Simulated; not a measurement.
# ScCu: straining the crystal, biaxial strain in the a-b plane

One table from this session's results is given with a row withheld; the runs are named, their logs left out.

Method: DFT PBEsol, scalar-relativistic, plane waves, PAW.

2 further runs of the same task are left out: 2 set aside as unsound or not needed.

## The structure to begin with

Symmetry: Pm-3m, No. 221, cubic system. Conventional cell: a = 3.209 Å, b = 3.209 Å, c = 3.209 Å, α = 90.00°, β = 90.00°, γ = 90.00°. Around Sc (site symmetry m-3m) lie 8 Cu at 2.78 Å. Cu (site symmetry m-3m) is surrounded by 8 Sc at 2.78 Å.

Coordinates:

```cif
data_structure
_symmetry_space_group_name_H-M 'P 1'
_symmetry_Int_Tables_number 1
_cell_length_a 3.2094
_cell_length_b 3.2094
_cell_length_c 3.2094
_cell_angle_alpha 90.000
_cell_angle_beta 90.000
_cell_angle_gamma 90.000
_cell_volume 33.06
loop_
_atom_site_label
_atom_site_type_symbol
_atom_site_fract_x
_atom_site_fract_y
_atom_site_fract_z
_atom_site_occupancy
Sc1 Sc 0.50000 0.50000 0.50000 1
Cu1 Cu 0.00000 0.00000 0.00000 1
```

It is the result of an earlier relaxation at this level (volume 16.53 Å³/atom; gap on the mesh: none (metal)).

The unstrained cell was computed beforehand with the same settings: E(σ→0) = -8700.6864 eV for 2 atoms, gap none (metal).

The first run:

input.yaml reads:

```yaml
crystal:
  lattice:
    - [3.1772930255, 0.0, 0.0]
    - [0.0, 3.1772930255, 0.0]
    - [0.0, 0.0, 3.2286432158]
  atoms:
    - { symbol: Sc, position: [0.5, 0.5, 0.5] }
    - { symbol: Cu, position: [0.0, 0.0, 0.0] }
basis:
  ecutwfc: 420
kpoints:
  mp_grid: { grid: [16, 16, 16] }
hamiltonian:
  xc: pbesol
scf:
  occupations: { method: gaussian, width: 0.1 }
output:
  forces: true
  stress: true
  eigenvalues: true
relax:
  adjacent_minimum: "off"
  f_tol: 0.008
  max_steps: 40
  cell: { stress_tol: 0.015, fix: [a, b, gamma] }
```

Launch:

```bash
> dft run input.yaml --threads 1 --pin off --max-ram 2560MiB --backend cpu --events-out ev --progress --plain --runs-dir out
```

Among the steps run: The cell strained by -1.0 %; Strain +1.0 %; Strain -2.0 %; Strain +2.0 %; At -3.0 %; Strain +3.0 %.

One table of the session follows, with a row left open; its other results are not shown here.

It belongs to the step «Energy and stress against strain (a metal throughout)». Lengths are those of the vectors of the cell that was run; stresses in GPa:

```
strain (%)  ΔE (meV/atom)  a (Å)  b (Å)  c (Å)
      -3.0           14.1  3.113  3.113  3.322
      -2.0            6.8  3.145  3.145  3.278
      -1.0            1.7  3.177  3.177  3.239
      +0.0            0.0  3.209  3.209  3.209
      +1.0              ?      ?      ?      ?
      +2.0            7.0  3.274  3.274  3.151
      +3.0           14.7  3.306  3.306  3.117
```

Q: Estimate the row for strain (%) = +1.0 from the others.

Worked estimate for «ΔE (meV/atom)». A straight line through the neighbours (0.0, 0.0) and (2.0, 7.0) gives 0.0 + (7.0 − 0.0) × (1.0 − 0.0) / (2.0 − 0.0) = 3.5; a parabola fitted to 4 rows on both sides gives 1.9.

The run gave: ΔE (meV/atom): 1.8; a (Å): 3.241; b (Å): 3.241; c (Å): 3.180. In «ΔE (meV/atom)» the line misses by +1.7 and the parabola by +0.1.

ΔE is over the unstrained cell. Stress in GPa, positive in compression, on the Cartesian axes of the input. 

Wall time of the runs with 2 atoms in the input, where recorded: PBEsol single point, 5.2 s on one thread of Arm Neoverse V1; PBEsol cell relaxation (6 runs), 20 to 22 s each on one thread of AMD EPYC 9R45 (Zen 5). Each time covers all that its run computed. The hosts were shared with other jobs. The program was a development build.
